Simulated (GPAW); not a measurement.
FePbO3:

```xyz
5
Lattice="3.9475 0.0000 0.0000 0.0000 3.9475 0.0000 0.0000 0.0000 3.9475" Properties=species:S:1:pos:R:3 pbc="T T T"
Pb    0.0000    0.0000    0.0000
Fe    1.9738    1.9738    1.9738
O     0.0000    1.9738    1.9738
O     1.9738    0.0000    1.9738
O     1.9738    1.9738    0.0000
```

Measurements of this composition are mostly on another form, of space group No. 63.

Base run:

```yaml
Program: GPAW 26.7.0
Functional: PBEsol
Potentials_or_basis: PAW data sets generated in the run's folder for this functional
Cutoff: 800 eV
Basis: pw
k_mesh: 6 × 6 × 6
Occupations: fermi-dirac, width 0.05 eV
Spin: collinear spin, ferromagnetic start
Starting_moments: "[0.0, 3.0, 0.0, 0.0, 0.0] μB"
Hubbard_terms: Fe d U = 3 eV
```

Its results: pressure -8.1 GPa; net moment 4.14 μB per cell; site moments Pb +0.01; Fe +3.71; O +0.07 μB.

Question: The run is repeated on the same cell with these changes: hubbard terms from Fe d U = 3 eV to Fe d U = 4 eV. What comes out?

Answer: Pressure -6.7 GPa; net moment 4.27 μB per cell; site moments Pb +0.00; Fe +3.88; O +0.07 μB.

Caveats: a cell with one magnetic atom can't hold antiferromagnetic order, which such compounds often take.

Not every run made on this cell is shown here.

Timing: two timed runs behind this (PBEsol+U band structure; inputs of 5 atoms) took 7.6 min of wall time each, on one thread of Arm Neoverse V1. The hosts were shared with other jobs.
